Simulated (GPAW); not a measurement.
# PrO (Fm-3m) in GPAW: notebook

One crystal, PrO, is run at these levels: PBE; tasks: single point, relaxation of cell and atoms.

Program: GPAW 26.7.0. These are calculated values, not measurements. Logs are shortened: lines on timing, memory, paths and dates and some standing lists are left out, and cuts for length are marked. The log counts tension as positive stress, the text compression.

## 1. Starting point

Symmetry: Fm-3m, No. 225, cubic system. Conventional cell: a = 5.079 Å, b = 5.079 Å, c = 5.079 Å, α = 90.00°, β = 90.00°, γ = 90.00°. Pr (site symmetry m-3m) has 6 O at 2.54 Å as nearest neighbours. Around O (site symmetry m-3m) lie 6 Pr at 2.54 Å.

The cell comes from a database or a generator and needn't be the stable form of this composition.

## 2. Single point, PBE, collinear spin, ferromagnetic start

run.py

```python
from ase.dft.bandgap import bandgap
from ase.io import read, write
from ase.units import Bohr, GPa
from gpaw import GPAW, PW
from gpaw.elf import elf_from_dft_calculation

atoms = read('PrO.xyz')
atoms.set_initial_magnetic_moments([2.0, 0.0])

calc = GPAW(mode=PW(800),
            xc='PBE',
            kpts={'size': (7, 7, 7), 'gamma': True},
            occupations={'name': 'fermi-dirac', 'width': 0.05},
            nbands=22,
            convergence={'density': 1e-05, 'energy': 1e-05},
            maxiter=150,
            txt='gpaw.txt')
atoms.calc = calc
energy = atoms.get_potential_energy()
forces = atoms.get_forces()
stress = atoms.get_stress()
calc.write('gs.gpw')
write('result.traj', atoms)
print(f'Energy: {energy:.6f} eV')
print('Forces (eV/A):')
print(forces.round(4))
print('Stress (GPa):', (stress / GPa).round(3))
print('Moments:', calc.get_magnetic_moments().round(3))
print('Fermi level:', round(calc.get_fermi_level(), 4), 'eV')
print(f'Gap: {bandgap(calc)[0]:.4f} eV, direct: {bandgap(calc, direct=True)[0]:.4f} eV')

# fields on the real-space grid
write('density.cube', atoms, data=calc.get_pseudo_density() * Bohr**3)
write('potential.cube', atoms, data=calc.get_electrostatic_potential())
write('spin.cube', atoms, data=(calc.get_pseudo_density(spin=0) - calc.get_pseudo_density(spin=1)) * Bohr**3)
write('elf.cube', atoms, data=elf_from_dft_calculation(calc).data)
```

PrO.xyz

```xyz
2
Lattice="0.0000000000 2.5393665511 2.5393665511 2.5393665511 0.0000000000 2.5393665511 2.5393665511 2.5393665511 0.0000000000" Properties=species:S:1:pos:R:3 pbc="T T T"
Pr     0.0000000000      0.0000000000      0.0000000000
O      2.5393665511      2.5393665511      2.5393665511
```

Potentials or basis: GPAW PAW data sets (gpaw-data 1.2.1), pw.

Launch:

```bash
> OMP_NUM_THREADS=1 python run.py
```

gpaw.txt:

```text
__  _  _
 | _ |_)|_||  |
 |__||  | ||/\| - 26.7.0

Input parameters:
  mode=PW(ecut=800.0),
  convergence={'density': 1e-05, 'energy': 1e-05},
  kpts=MonkhorstPack(size=(7, 7, 7), gamma=True),
  maxiter=150,
  nbands=22,
  occupations=Occupations(name='fermi-dirac', width=0.05),
  xc=XC(name='PBE')

Diagonalizing LCAO Hamiltonian
Converting LCAO to pw mode

               O

       Pr

Atoms  # Å, Bohr magnetons
|   | symbol |        x |        y |        z |    initial magnetic moments |
|---|--------|----------|----------|----------|-----------------------------|
| 0 |     Pr | 0.000000 | 0.000000 | 0.000000 | ( 0.0000,  0.0000,  2.0000) |
| 1 |      O | 2.539367 | 2.539367 | 2.539367 | ( 0.0000,  0.0000,  0.0000) |

Unit cell  # Å
| periodic |        x |        y |        z |  lengths |    angles |
|----------|----------|----------|----------|----------|-----------|
|      yes | 0.000000 | 2.539367 | 2.539367 | 3.591207 | 60.000000 |
|      yes | 2.539367 | 0.000000 | 2.539367 | 3.591207 | 60.000000 |
|      yes | 2.539367 | 2.539367 | 0.000000 | 3.591207 | 60.000000 |

Number of symmetries: 48
Symmetry operations  # r_c * U_cc + t_c -> r_c
|    | kind |            matrix            |
|----|------|------------------------------|
|  0 |  σ   |  1, 0, 0,  1, 0,-1,  1,-1, 0 |
|  1 |  C2  |  1, 0, 0,  1,-1, 0,  1, 0,-1 |
|  2 |  E   |  1, 0, 0,  0, 1, 0,  0, 0, 1 |
|  3 |  σ   |  1, 0, 0,  0, 0, 1,  0, 1, 0 |
|  4 |  C4  |  1, 0,-1,  1, 0, 0,  1,-1, 0 |
|  5 |  S6  |  1, 0,-1,  1,-1, 0,  1, 0, 0 |
|  6 |  σ   |  1, 0,-1,  0, 1,-1,  0, 0,-1 |
|  7 |  C3  |  1, 0,-1,  0, 0,-1,  0, 1,-1 |
|  8 |  S6  |  1,-1, 0,  1, 0, 0,  1, 0,-1 |
|  9 |  C4  |  1,-1, 0,  1, 0,-1,  1, 0, 0 |
| 10 |  C3  |  1,-1, 0,  0,-1, 1,  0,-1, 0 |
| 11 |  σ   |  1,-1, 0,  0,-1, 0,  0,-1, 1 |
| 12 |  σ   |  0, 1, 0,  1, 0, 0,  0, 0, 1 |
| 13 |  C4  |  0, 1, 0,  0, 1,-1, -1, 1, 0 |
| 14 |  C3  |  0, 1, 0,  0, 0, 1,  1, 0, 0 |
| 15 |  S6  |  0, 1, 0, -1, 1, 0,  0, 1,-1 |
| 16 |  C2  |  0, 1,-1,  1, 0,-1,  0, 0,-1 |
| 17 |  σ   |  0, 1,-1,  0, 1, 0, -1, 1, 0 |
| 18 |  S4  |  0, 1,-1,  0, 0,-1,  1, 0,-1 |
| 19 |  C4  |  0, 1,-1, -1, 1, 0,  0, 1, 0 |
| 20 |  C3  |  0, 0, 1,  1, 0, 0,  0, 1, 0 |
| 21 |  σ   |  0, 0, 1,  0, 1, 0,  1, 0, 0 |
| 22 |  S6  |  0, 0, 1,  0,-1, 1, -1, 0, 1 |
| 23 |  C4  |  0, 0, 1, -1, 0, 1,  0,-1, 1 |
| 24 |  S4  |  0, 0,-1,  1, 0,-1,  0, 1,-1 |
| 25 |  C3  |  0, 0,-1,  0, 1,-1,  1, 0,-1 |
| 26 |  C2  |  0, 0,-1,  0,-1, 0, -1, 0, 0 |
| 27 |  S6  |  0, 0,-1, -1, 0, 0,  0,-1, 0 |
| 28 |  S4  |  0,-1, 1,  1,-1, 0,  0,-1, 0 |
| 29 |  C4  |  0,-1, 1,  0, 0, 1, -1, 0, 1 |
| 30 |  C2  |  0,-1, 1,  0,-1, 0,  1,-1, 0 |
| 31 |  σ   |  0,-1, 1, -1, 0, 1,  0, 0, 1 |
| 32 |  C3  |  0,-1, 0,  1,-1, 0,  0,-1, 1 |
| 33 |  S6  |  0,-1, 0,  0, 0,-1, -1, 0, 0 |
| 34 |  S4  |  0,-1, 0,  0,-1, 1,  1,-1, 0 |
| 35 |  C2  |  0,-1, 0, -1, 0, 0,  0, 0,-1 |
| 36 |  C2  | -1, 1, 0,  0, 1, 0,  0, 1,-1 |
| 37 |  S6  | -1, 1, 0,  0, 1,-1,  0, 1, 0 |
| 38 |  S4  | -1, 1, 0, -1, 0, 1, -1, 0, 0 |
| 39 |  C3  | -1, 1, 0, -1, 0, 0, -1, 0, 1 |
| 40 |  S6  | -1, 0, 1,  0, 0, 1,  0,-1, 1 |
| 41 |  C2  | -1, 0, 1,  0,-1, 1,  0, 0, 1 |
| 42 |  C3  | -1, 0, 1, -1, 1, 0, -1, 0, 0 |
[... 102 lines left out ...]
    Using partial waves for O as LCAO basis

Reference energy: -253400.399490  # eV

eigensolver:
  PPCG
  Converge bands: occupied
  niter=2

density mixing:
  MSR1-Mixer
  Pratt-step length: 0.05
  Maximum mixing coefficient: 0.75
  Old densities: 10
  SVD Regularization: 0.005
  Good broyden scale: 1.0
  Trust region scale: 1.0
  Backstep threshold: 4.0
  History deletion threshold: 6.0
  Fourier metric: weight=20.0, sigma=0.015

occupation numbers:
  Fermi-Dirac:
    width: 0.0500  # eV

poisson solver:
  ecut: 6400.0  # eV

xc functional:
  name: PBE with 2 nearest neighbor stencil

convergence criteria:
- Maximum integral of absolute [dens]ity change: 1e-05 electrons / valence electron
- Maximum [total energy] change in last 3 cyles: 1e-05 eV / valence electron
- Maximum integral of absolute [eigenst]ate change: 4e-08 eV^2 / valence electron
maximum number of iterations: 150

SCF iterations
|iter     | |      energy | eigst |  dens |  magmom |
|---------|-|-------------|-------|-------|---------|
|iter:   1| |  -26.689075 | +0.12 |       |  +2.0031|
|iter:   2| |  -21.742096 | -1.45 | -0.46 |  +1.9099|
|iter:   3| |  -35.507095 | +0.65 | -0.53 |  +1.3267|
|iter:   4| |  -16.457942 | -0.15 | -0.05 |  +1.5502|
|iter:   5| |  -17.098322 | -1.23 | -0.96 |  +1.6924|
|iter:   6| |  -16.222009 | -1.67 | -0.95 |  +1.6131|
|iter:   7| |  -16.099397 | -2.86 | -1.16 |  +1.7033|
|iter:   8| |  -16.122965 | -3.55 | -1.31 |  +1.8647|
|iter:   9| |  -16.000906 | -1.89 | -1.43 |  +2.0858|
|iter:  10| |  -16.009604 | -2.59 | -1.51 |  +2.2818|
|iter:  11| |  -16.001558 | -3.62 | -1.97 |  +2.3284|
|iter:  12| |  -16.001515 | -4.47 | -2.49 |  +2.3585|
|iter:  13| |  -16.001662c| -4.88 | -2.71 |  +2.3904|
|iter:  14| |  -16.001696c| -5.83 | -3.29 |  +2.3945|
|iter:  15| |  -16.001686c| -6.91 | -3.89 |  +2.3958|
|iter:  16| |  -16.001687c| -7.91c| -4.27 |  +2.3965|
|iter:  17| |  -16.001687c| -8.78c| -5.07c|  +2.3966|

Converged in 17 steps
Energy contributions relative to reference atoms: (reference = -253400.399490)

Energy contributions:
  Kinetic:         -42.810679
  Coulomb:          32.469537
  Zero:              2.346770
  External:          0.000000
  Xc:               -7.963756
  Entropy:          -0.087119
  Spinorbit:         0.000000
  ----------------------------
  Free energy:     -16.045247
  Extrapolated:    -16.001687

dipole moment: (-31.834535, -31.834535, -31.834535)  # |e|*Ang

Total magnetic moment: (0.000000, 0.000000, 2.396622)

Local magnetic moments
|        x |        y |         z |
|----------|----------|-----------|
| 0.000000 | 0.000000 |  2.081081 |  # Pr   0
| 0.000000 | 0.000000 | -0.049093 |  # O    1

Fermi level: 12.685
Eigenvalues  # (at kpt = [0.000, 0.000, 0.000])
| band index |      eig [eV] | occ [0-1] |      eig [eV] | occ [0-1] |
|------------|---------------|-----------|---------------|-----------|
|          0 |       -23.751 |     1.000 |       -22.695 |     1.000 |
|          1 |        -6.471 |     1.000 |        -6.529 |     1.000 |
|          2 |        -4.984 |     1.000 |        -4.118 |     1.000 |
|          3 |        -4.984 |     1.000 |        -4.118 |     1.000 |
|          4 |        -4.984 |     1.000 |        -4.118 |     1.000 |
|          5 |         8.222 |     1.000 |         8.245 |     1.000 |
[... 8 lines left out ...]
|         14 |        13.291 |     0.000 |        14.491 |     0.000 |
|         15 |        13.291 |     0.000 |        14.491 |     0.000 |
|        ... |               |           |               |           |
|         21 |        21.658 |     0.000 |        22.730 |     0.000 |

No gap
No difference between direct/indirect transitions

Forces  # eV/Ang
|        x |        y |        z |
|----------|----------|----------|
|  0.00000 | -0.00000 | -0.00000 |  # Pr   0
| -0.00000 | -0.00000 | -0.00000 |  # O    1

Stress tensor  # eV/Ang^3
|        x |        y |        z |
|----------|----------|----------|
| 0.029542 | 0.000000 | 0.000000 |
| 0.000000 | 0.029542 | 0.000000 |
| 0.000000 | 0.000000 | 0.029542 |

# Writing to gs.gpw (mode='')
```

Wall time 61 s (1 thread of Arm Neoverse V1, shared host); peak memory 0.21 GiB.

Results:

| Item | Value |
| --- | --- |
| Free energy | -16.0452 eV |
| Pressure | -4.7 GPa |
| Band gap on the k mesh | none (metal or under the smearing width) |
| Net moment | 2.40 μB per cell |
| Site moments | Pr +2.08; O -0.05 μB |

Caveat: one-centre terms of the f shell are cut off; the density grid can change from cell to cell, which puts small steps into energies and stress; the magnetic or orbital state may not be the lowest; spin-orbit coupling is left out, which moves the levels of the heavy elements; without U or exact exchange the f levels are misplaced, which can close gaps and shift moments and volumes. With open d or f shells a metallic result of PBE can be an artefact of self-interaction; +U or a hybrid may open a gap.

(Continued in part 2 of 2.)
